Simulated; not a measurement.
# Sn (Im-3m): notebook

One crystal, Sn, is run at these levels: LDA; tasks: single point, equation of state.

Program: an electronic-structure code. These are calculated values, not measurements. Logs are shortened: lines on timing, memory, paths and dates and some standing lists are left out, and cuts for length are marked.

## (1) The crystal as given

It takes space group Im-3m (No. 229, cubic). Conventional cell: a = 3.789 Å, b = 3.789 Å, c = 3.789 Å, α = 90.00°, β = 90.00°, γ = 90.00°. Around Sn (site symmetry m-3m) lie 8 Sn at 3.28 Å.

This isn't the form of Sn at room conditions, which is tetragonal (white tin).

## (2) Single point, LDA, 25.57 Å³/atom (volume scaled by 0.94)

input.yaml reads:

```yaml
crystal:
  lattice:
    - [-1.8559746029, 1.8559746029, 1.8559746029]
    - [1.8559746029, -1.8559746029, 1.8559746029]
    - [1.8559746029, 1.8559746029, -1.8559746029]
  atoms:
    - { symbol: Sn, position: [0.0, 0.0, 0.0] }
hamiltonian:
  xc: lda
  pseudopotentials: { kind: paw }
kpoints:
  mp_grid: { grid: [10, 10, 10] }
scf:
  occupations: { method: fermi_dirac, width: 0.05 }
output:
  forces: true
  stress: true
  eigenvalues: true
```

Potentials or basis: built-in PAW.

The run is started by

```console
$ dft run input.yaml --threads 2 --pin off --max-ram 5632MiB --backend cpu --events-out ev --progress --plain --runs-dir out
```

The log of the run:

```text
Warning: RAYON_NUM_THREADS=2 ignored (pool sized by the plan → 2); use --threads N
Engine: dft, x86_64-unknown-linux-gnu
Pseudopotentials: kind: paw
Pseudopotential: Sn, paw, valence charge 14, recommended cutoff 420 eV (normal), Sn.paw
Functional definition: SPW92
  exchange = slater_x
  correlation = pw_c
Crystal: 1 atoms, lattice volume = 25.573 Å³
Basis set: ecut = 420 eV, 531 PW (Γ)
Bands: 11, of which v1, the nominal top of the filled ones, is band 7 counted from 1 (6 counted from 0)
Symmetry: 48 space group operations
Space group: Im-3m (ITA 229), of the structure as read, at distance tolerance 2.9e-5 Å
k-points: 47 of 1000
Non-local potential: Sn, projectors of the file, l = 0: 2, l = 1: 2, l = 2: 2, l = 3: 2
PAW form: soft (Blöchl's): semilocal exchange-correlation on the pseudo side does not see the compensation charge
PAW frozen core: Sn, regenerated for the run's functional, and the local potential with it (the file was generated under x = pbe(κ = 0.804, μ = 0.2195149727645171), c = pbe(β = 0.06672455060314922))
PAW one-centre angular grid: Sn, 590 points (default); XC on 64 Gauss nodes
Initial density: superposition of atomic densities (neutral atoms: chi_scale 0, normalization atom), corrected by the library's trained network
Initial wavefunctions: pseudopotential atomic-orbital guess
Functional: x = slater, c = lda
SCF iter   1: F=—  HF=-5879.480526 eV  |F-HF|=—  |Δ(HF+E_count)|=         —  Δρ=6.59e-3  dr2=5.03e-3  ethr=1.77e-3  ⟨swp⟩=5.8  Hψ=3105  notcnv=0
preconditioner: auto → Kerker (q_TF=auto, 2.468 Å⁻¹)  [metal: Δε(μ)=0.042 eV  Ē_g=23.419 eV  σ=0.050 eV  W_gap=0.21  n_scr=12 (ndim 8)  ℏωp=27.5 eV  f_vac=0.000  D(μ)=0.82/eV (n_scr^D=12)]
SCF iter   2: F=—  HF=-5879.477888 eV  |F-HF|=—  |Δ(HF+E_count)|=   2.64e-3  Δρ=3.39e-3  dr2=1.39e-3  ethr=3.60e-5  ⟨swp⟩=2.0  Hψ=1062  notcnv=0  defer=1
SCF iter   3: F=—  HF=-5879.477402 eV  |F-HF|=—  |Δ(HF+E_count)|=   4.86e-4  Δρ=4.86e-4  dr2=8.14e-5  ethr=9.96e-6  ⟨swp⟩=2.0  Hψ=736  notcnv=0  defer=1
SCF iter   4: F=—  HF=-5879.477389 eV  |F-HF|=—  |Δ(HF+E_count)|=   1.35e-5  Δρ=3.32e-4  dr2=1.43e-5  ethr=5.81e-7  ⟨swp⟩=2.0  Hψ=837  notcnv=0  defer=1
SCF iter   5: F=—  HF=-5879.477373 eV  |F-HF|=—  |Δ(HF+E_count)|=   1.60e-5  Δρ=5.07e-5  dr2=9.22e-7  ethr=1.02e-7  ⟨swp⟩=2.0  Hψ=837  notcnv=0  defer=1
SCF iter   6: F=—  HF=-5879.477372 eV  |F-HF|=—  |Δ(HF+E_count)|=   9.89e-8  Δρ=3.93e-5  dr2=4.10e-7  ethr=6.58e-9  ⟨swp⟩=1.0  Hψ=506  notcnv=0  defer=1
SCF iter   7: F=-5879.477372 eV  HF=-5879.477372 eV  |F-HF|=9.27e-9  |Δ(HF+E_count)|=   2.45e-7  Δρ=5.58e-6  dr2=7.16e-9  ethr=7.14e-10  ⟨swp⟩=3.6  Hψ=2101  notcnv=0
SCF 1 converged in 7 iterations: F = -5879.477372 eV  dr2 = 7.16e-9
SCF converged after 7 iterations
Free energy (F): -5879.477372 eV
Harris-Foulkes:  -5879.477372 eV  (|F-HF|=9.27e-9)
Internal energy: -5879.470804 eV  (E = F + TS)
E sigma→0 (E₀):  -5879.474088 eV
Entropy (-TS):   -0.006568 eV (-6.568 meV/atom)
Fermi energy:    11.408223 eV
--- Per-component energies (eV) ---
  E_band       = -72.637628
  E_kinetic    = 187.998405
  E_local      = -785.676672  (includes V_loc(G=0)·N_el)
  E_nonlocal   = -28.266725
  E_hartree    = 502.818291
  E_xc         = -379.762444
  E_vxc        = -99.441825  (∫ρ·V_xc dr)
  E_paw        = -3993.485523  (= ΣΔE_a)
  E_vpaw       = -352.883560  (= ΣTr[D̂ρ^β])
  E_aug_tail   = -0.000000  (compensation charges beyond the density's cutoff)
  E_ewald      = -1383.521035
  E_core_change = 0.424898  (= ΣΔE_core)
  E_smearing   = -0.006568  (= −TS)
  E_closure    = -0.000000  (closes the sum)
  Σ components = -5879.477372   (vs F -5879.477372, Δ=0.00e0)
--- Forces (eV/Å), atoms counted from 1 ---
  atom   1  Sn    -0.00000000     0.00000000     0.00000000
  max |Σ_I F_I| component: 4.34e-30 eV/Å
--- Stress (GPa, compression-positive) ---
       -0.554579      -0.000000      -0.000000
        0.000000      -0.554579      -0.000000
        0.000000      -0.000000      -0.554579
  P = ⅓ Tr σ = -0.5546 GPa (-5.546 kbar)
--- Band table (eV; the first three rows and the last of 47) ---
  k-point 0: bands = ["-10.0540", "-10.0540", "-10.0540", "-9.8850", "-9.8850", "-0.1334", "19.8345", "19.8345", "19.8345", "23.7789", "23.7789"]
  k-point 1: bands = ["-10.0595", "-10.0465", "-10.0288", "-9.8910", "-9.8856", "0.0957", "18.0130", "18.9902", "19.5119", "22.2820", "22.6291"]
  k-point 2: bands = ["-10.0737", "-10.0311", "-9.9622", "-9.9034", "-9.8873", "0.7850", "14.7070", "17.5328", "18.7020", "21.1545", "21.4794"]
  k-point 46: bands = ["-10.0830", "-10.0830", "-9.8082", "-9.8082", "-9.8082", "9.1352", "10.8807", "10.8807", "10.8807", "15.3975", "15.3975"]
```

Run time: 4.7 s. Hardware: 2 threads of Intel Xeon at 2.50GHz (Skylake/Cascade Lake), shared host; peak memory 0.29 GiB.

What came out:

```
Free energy            : -5879.4774 eV
Pressure               : -0.6 GPa
Band gap on the k mesh : none (metal or under the smearing width)
```

Caveat: the PAW data sets come from PBE, with cores solved anew for the run's functional, which leaves a small shift of forces and pressure.

## (3) Single point, LDA, 26.12 Å³/atom (volume scaled by 0.96)

input.yaml: that of step 2 with these lines changed.

```diff
@@ -2,5 +2,5 @@
   lattice:
-    - [-1.8559746029, 1.8559746029, 1.8559746029]
-    - [1.8559746029, -1.8559746029, 1.8559746029]
-    - [1.8559746029, 1.8559746029, -1.8559746029]
+    - [-1.8690452773, 1.8690452773, 1.8690452773]
+    - [1.8690452773, -1.8690452773, 1.8690452773]
+    - [1.8690452773, 1.8690452773, -1.8690452773]
   atoms:
```

Potentials or basis: built-in PAW.

The run is started by

```console
$ dft run input.yaml --threads 2 --pin off --max-ram 5632MiB --backend cpu --events-out ev --progress --plain --runs-dir out
```

Run time: 3 s. Hardware: 2 threads of Intel Xeon at 2.50GHz (Skylake/Cascade Lake), shared host; peak memory 0.29 GiB.

The run converged. Its results:

```yaml
Free_energy: -5879.4736 eV
Pressure: -1.6 GPa
Band_gap_on_the_k_mesh: none (metal or under the smearing width)
```

Caveat: the PAW data sets come from PBE, with cores solved anew for the run's functional, which leaves a small shift of forces and pressure.

## (4) Single point, LDA, 26.66 Å³/atom (volume scaled by 0.98)

input.yaml: that of step 3 with these lines changed.

```diff
@@ -2,5 +2,5 @@
   lattice:
-    - [-1.8690452773, 1.8690452773, 1.8690452773]
-    - [1.8690452773, -1.8690452773, 1.8690452773]
-    - [1.8690452773, 1.8690452773, -1.8690452773]
+    - [-1.881935652, 1.881935652, 1.881935652]
+    - [1.881935652, -1.881935652, 1.881935652]
+    - [1.881935652, 1.881935652, -1.881935652]
   atoms:
```

The run is started by

```console
$ dft run input.yaml --threads 2 --pin off --max-ram 5632MiB --backend cpu --events-out ev --progress --plain --runs-dir out
```

Run time: 3.7 s. Hardware: 2 threads of Intel Xeon at 2.50GHz (Skylake/Cascade Lake), shared host; peak memory 0.29 GiB.

Results (log left out):

```
Free energy            : -5879.4665 eV
Pressure               : -2.6 GPa
Band gap on the k mesh : none (metal or under the smearing width)
```

Caveat: the PAW data sets come from PBE, with cores solved anew for the run's functional, which leaves a small shift of forces and pressure.

## (5) Single point, LDA, 27.20 Å³/atom

input.yaml: that of step 4 with these lines changed.

```diff
@@ -2,5 +2,5 @@
   lattice:
-    - [-1.881935652, 1.881935652, 1.881935652]
-    - [1.881935652, -1.881935652, 1.881935652]
-    - [1.881935652, 1.881935652, -1.881935652]
+    - [-1.8946518192, 1.8946518192, 1.8946518192]
+    - [1.8946518192, -1.8946518192, 1.8946518192]
+    - [1.8946518192, 1.8946518192, -1.8946518192]
   atoms:
```

The run is started by

```console
$ dft run input.yaml --threads 2 --pin off --max-ram 5632MiB --backend cpu --events-out ev --progress --plain --runs-dir out
```

It took 3.5 s on 2 threads of Intel Xeon at 2.50GHz (Skylake/Cascade Lake), shared host; peak memory 0.29 GiB.

Results (log left out):

- Free energy: -5879.4563 eV
- Pressure: -3.4 GPa
- Band gap on the k mesh: none (metal or under the smearing width)

Caveat: the PAW data sets come from PBE, with cores solved anew for the run's functional, which leaves a small shift of forces and pressure.

## (6) Single point, LDA, 27.75 Å³/atom (volume scaled by 1.02)

input.yaml reads:

```yaml
crystal:
  lattice:
    - [-1.9071995479, 1.9071995479, 1.9071995479]
    - [1.9071995479, -1.9071995479, 1.9071995479]
    - [1.9071995479, 1.9071995479, -1.9071995479]
  atoms:
    - { symbol: Sn, position: [0.0, 0.0, 0.0] }
hamiltonian:
  xc: lda
  pseudopotentials: { kind: paw }
kpoints:
  mp_grid: { grid: [10, 10, 10] }
scf:
  occupations: { method: fermi_dirac, width: 0.05 }
output:
  forces: true
  stress: true
  eigenvalues: true
  write_density: true
  write_potential: true
  elf: true
  volumetric_format: npy
```

Potentials or basis: built-in PAW.

The run is started by

```console
$ dft run input.yaml --threads 2 --pin off --max-ram 5632MiB --backend cpu --events-out ev --progress --plain --runs-dir out
```

It took 4.3 s on 2 threads of Intel Xeon at 2.50GHz (Skylake/Cascade Lake), shared host; peak memory 0.3 GiB.

The run converged. Its results:

```yaml
Free_energy: -5879.4435 eV
Pressure: -4.1 GPa
Band_gap_on_the_k_mesh: none (metal or under the smearing width)
```

Caveat: the PAW data sets come from PBE, with cores solved anew for the run's functional, which leaves a small shift of forces and pressure.

## (7) Single point, LDA, 28.29 Å³/atom (volume scaled by 1.04)

input.yaml reads:

```yaml
crystal:
  lattice:
    - [-1.9195843076, 1.9195843076, 1.9195843076]
    - [1.9195843076, -1.9195843076, 1.9195843076]
    - [1.9195843076, 1.9195843076, -1.9195843076]
  atoms:
    - { symbol: Sn, position: [0.0, 0.0, 0.0] }
hamiltonian:
  xc: lda
  pseudopotentials: { kind: paw }
kpoints:
  mp_grid: { grid: [10, 10, 10] }
scf:
  occupations: { method: fermi_dirac, width: 0.05 }
output:
  forces: true
  stress: true
  eigenvalues: true
```

The run is started by

```console
$ dft run input.yaml --threads 2 --pin off --max-ram 5632MiB --backend cpu --events-out ev --progress --plain --runs-dir out
```

It took 3.4 s on 2 threads of Intel Xeon at 2.50GHz (Skylake/Cascade Lake), shared host; peak memory 0.3 GiB.

Results (log left out):

| Property | Result |
| --- | --- |
| Free energy | -5879.4283 eV |
| Pressure | -4.8 GPa |
| Band gap on the k mesh | none (metal or under the smearing width) |

Caveat: the PAW data sets come from PBE, with cores solved anew for the run's functional, which leaves a small shift of forces and pressure.

## (8) Single point, LDA, 28.84 Å³/atom (volume scaled by 1.06)

input.yaml: that of step 7 with these lines changed.

```diff
@@ -2,5 +2,5 @@
   lattice:
-    - [-1.9195843076, 1.9195843076, 1.9195843076]
-    - [1.9195843076, -1.9195843076, 1.9195843076]
-    - [1.9195843076, 1.9195843076, -1.9195843076]
+    - [-1.9318112889, 1.9318112889, 1.9318112889]
+    - [1.9318112889, -1.9318112889, 1.9318112889]
+    - [1.9318112889, 1.9318112889, -1.9318112889]
   atoms:
```

The run is started by

```console
$ dft run input.yaml --threads 2 --pin off --max-ram 5632MiB --backend cpu --events-out ev --progress --plain --runs-dir out
```

It took 4 s on 2 threads of Intel Xeon at 2.50GHz (Skylake/Cascade Lake), shared host; peak memory 0.29 GiB.

It converged, with:

```yaml
Free_energy: -5879.4111 eV
Pressure: -5.4 GPa
Band_gap_on_the_k_mesh: none (metal or under the smearing width)
```

Caveat: the PAW data sets come from PBE, with cores solved anew for the run's functional, which leaves a small shift of forces and pressure.

## (9) Equation of state, LDA

Potentials or basis: built-in PAW.

No new run: the results of the series are fitted here.

Results:

| Property | Result |
| --- | --- |
| Equilibrium volume | 25.31 Å³/atom (rough: see the caveat) |
| Bulk modulus | 56 GPa (rough) |

Energy against volume, from the lowest point:
| volume (Å³/atom) | energy (meV/atom) |
| --- | --- |
| 25.573 | 0.00 |
| 26.117 | 3.75 |
| 26.661 | 10.90 |
| 27.205 | 21.07 |
| 27.749 | 33.87 |
| 28.293 | 49.03 |
| 28.837 | 66.29 |

Caveat: the minimum lies near or beyond the end of the volumes run.
